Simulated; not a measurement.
# Convergence of YTe

```xyz
2
Lattice="0.0000 3.0475 3.0475 3.0475 0.0000 3.0475 3.0475 3.0475 0.0000" Properties=species:S:1:pos:R:3 pbc="T T T"
Y     0.0000    0.0000    0.0000
Te    3.0475    3.0475    3.0475
```

Atoms are numbered in the order listed.

The conventional cell has a = 6.095 Å, b = 6.095 Å, c = 6.095 Å, α = 90.00°, β = 90.00°, γ = 90.00°. Y (atom 1) has 6 Te at 3.05 Å as nearest neighbours. Te (atom 2) is surrounded by 6 Y at 3.05 Å.

The cell is COD entry 9008769, as deposited and not checked against the literature; nothing was relaxed.

Spin polarisation is left out, and whether a magnetic state lies lower isn't shown here.

No spin–orbit coupling, which matters for the heavy atoms here.

Level of theory: DFT, PBE, all-electron LAPW, scalar-relativistic.

Sampling and basis: a Γ-centred 12×12×12 k mesh, Fermi–Dirac smearing of 0.05 eV, basis error target 0.5 meV/atom, no spin polarisation. One setting is then changed at a time.

| k mesh | free energy less the base's (meV/atom) | P (GPa) | cutoff chosen (eV) |
| --- | --- | --- | --- |
| 12×12×12 (base) | 0.0 | 2.42 | 202 |
| 4×4×4 | ? | 2.50 | 202 |
| 6×6×6 | -1.2 | 2.46 | 202 |
| 9×9×9 | -1.2 | 2.41 | 202 |
| 17×17×17 | ? | 2.43 | 202 |

**Question.** Give the missing entry: row "17×17×17", column "free energy less the base's (meV/atom)".

**Answer.** 1.5.

**Question.** Fill in "free energy less the base's (meV/atom)" for the row "4×4×4".

**Answer.** -6.9.

Timing: 5 timed runs behind this (inputs of 2 atoms) took 4.1 to 61 s of wall time each (median 14 s), on one thread of Arm Neoverse V1 (where recorded). Launch command: `dft run input.yaml --threads 1 --pin off --max-ram 2048MiB --backend cpu --events-out ev --progress --plain --runs-dir out`. Some hosts were shared, and the program was a development build.
